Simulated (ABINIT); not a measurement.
Crystal: LaSb.

```
CELL_PARAMETERS angstrom
0.00000 3.24500 3.24500
3.24500 0.00000 3.24500
3.24500 3.24500 0.00000
ATOMIC_POSITIONS crystal
La 0.00000 0.00000 0.00000
Sb 0.50000 0.50000 0.50000
```

Base run:

| Item | Value |
| --- | --- |
| Program | ABINIT 10.8.3 (patched build) |
| Functional | PBEsol |
| Potentials or basis | PseudoDojo NC SR PBEsol v0.4.1 standard |
| Cutoff | 1497 eV |
| k mesh | 7 × 7 × 7 |
| Occupations | fermi-dirac, width 0.05 eV |
| Spin | no spin polarisation |

Its results: band gap on the k mesh none (metal or under the smearing width); pressure -1.0 GPa.

Task: The run is repeated on the same cell with these changes: functional from PBEsol to r2SCAN; potentials or basis from PseudoDojo NC SR PBEsol v0.4.1 standard to unnamed-code PAW PBE default generated set, frozen core; cutoff from 1497 eV to 490 eV. What comes out?

Result: Band gap on the k mesh none (metal or under the smearing width); pressure 2.0 GPa.

Caveats: the PAW data sets were made with another functional, which shifts forces and pressure a little (some runs).

Wall-clock times with 2 atoms in the input: r2SCAN single point, 46 s on 4 MPI ranks of Intel Xeon 6975P-C (Granite Rapids); PBEsol single point, 85 s on 4 MPI ranks of AMD EPYC 9R45 (Zen 5). This isn't a like-for-like benchmark. The hosts were shared with other jobs, which can slow a run.
